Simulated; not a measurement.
Crystal: SnSeS.

```
Sn Se S
1.0
     3.76020    0.00000    0.00000
    -1.88010    3.25643    0.00000
     0.00000    0.00000    6.36403
Sn Se S
1 1 1
Direct
  0.33333 0.66667 0.00765
  0.00000 0.00000 0.75771
  0.66667 0.33333 0.23464
```

The cell comes from a database or a generator and needn't be the stable form of this composition.

- Program: an electronic-structure code
- Task: single point
- Functional: PBE
- Potentials or basis: all-electron LAPW, scalar-relativistic
- Cutoff: 257 eV (chosen from the basis error)
- Basis error allowed: 0.001 eV/atom
- k mesh: 8 × 8 × 4
- Occupations: fermi-dirac, width 0.05 eV
- Spin: no spin polarisation

On this cell: pressure 2.0 GPa; largest force 0.259 eV/Å; band gap on the k mesh 1.00 eV, indirect (least direct gap 1.41 eV).

The same run follows on a disturbed copy (atoms moved at random, drawn with an rms of 0.05 Å):

```xyz
3
Lattice="3.7602 0.0000 0.0000 -1.8801 3.2564 0.0000 0.0000 0.0000 6.3640" Properties=species:S:1:pos:R:3 pbc="T T T"
Sn    0.0019    2.1129    0.0318
Se   -0.0024    0.0209    4.8242
S     1.8642    1.0676    1.4944
```

Question: What changes?

Answer: The energy moves by +5.9 meV/atom; pressure 2.1 GPa; largest force 0.559 eV/Å; band gap on the k mesh 0.94 eV, indirect (least direct gap 1.39 eV).

Forces in eV/Å, atoms in the order of the input:
```
Sn  -0.062  0.389  0.359
Se   0.001 -0.317 -0.460
S    0.061 -0.072  0.101
```

Stress tensor (GPa, compression positive):
```
1.72 0.00 0.17
0.00 2.27 0.76
0.17 0.76 2.41
```

Caveats: spin-orbit coupling is left out, which moves the levels of the heavy elements; this functional lacks dispersion, which binds the layers, so the pressure and a relaxed spacing across them are unreliable (some runs).

A k mesh can miss the band edges.

Timing: of two timed runs behind this (PBE single point; inputs of 3 atoms), the shorter needed 20 s of wall time and the longer 80 s, on 2 threads of Arm Neoverse V2. Launch command: `dft run input.yaml --threads 2 --pin off --max-ram 6144MiB --backend cpu --events-out ev --progress --plain --runs-dir out`. The hosts were shared with other jobs. The program was a development build.
